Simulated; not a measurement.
# YN: the effect of functional

Crystal: YN.

```xyz
2
Lattice="0.0000 2.6480 2.6480 2.6480 0.0000 2.6480 2.6480 2.6480 0.0000" Properties=species:S:1:pos:R:3 pbc="T T T"
Y     0.0000    0.0000    0.0000
N     1.3240    1.3240    1.3240
```

The cell comes from a database or a generator and needn't be the stable form of this composition.

Alike in all runs:

- Program: an electronic-structure code
- Task: band structure
- Potentials or basis: all-electron LAPW, scalar-relativistic
- Cutoff: 274 eV (chosen from the basis error)
- Basis error allowed: 0.001 eV/atom
- k mesh: 9 × 9 × 9
- Occupations: fermi-dirac, width 0.05 eV
- Spin: no spin polarisation

**Question.** One run gave: gap on the mesh 2.02 eV; pressure -7.1 GPa. Which functional did it use?
A. LDA
B. PBEsol
C. r2SCAN

**Answer.** A.

```csv
functional,gap on the mesh (eV),pressure (GPa)
LDA,2.02,-7.1
PBEsol,2.00,-4.4
r2SCAN,2.54,-1.9
```

A k mesh can miss the band edges.

Runs at the PBE level aren't shown here.

Wall times with 2 atoms in the input: PBEsol band structure, 9.1 s; LDA band structure, 9.6 s; r2SCAN band structure, 11 s. They ran on one thread of Intel Xeon 6975P-C (Granite Rapids). This isn't a like-for-like benchmark. The hosts were shared with other jobs. The program was a development build.
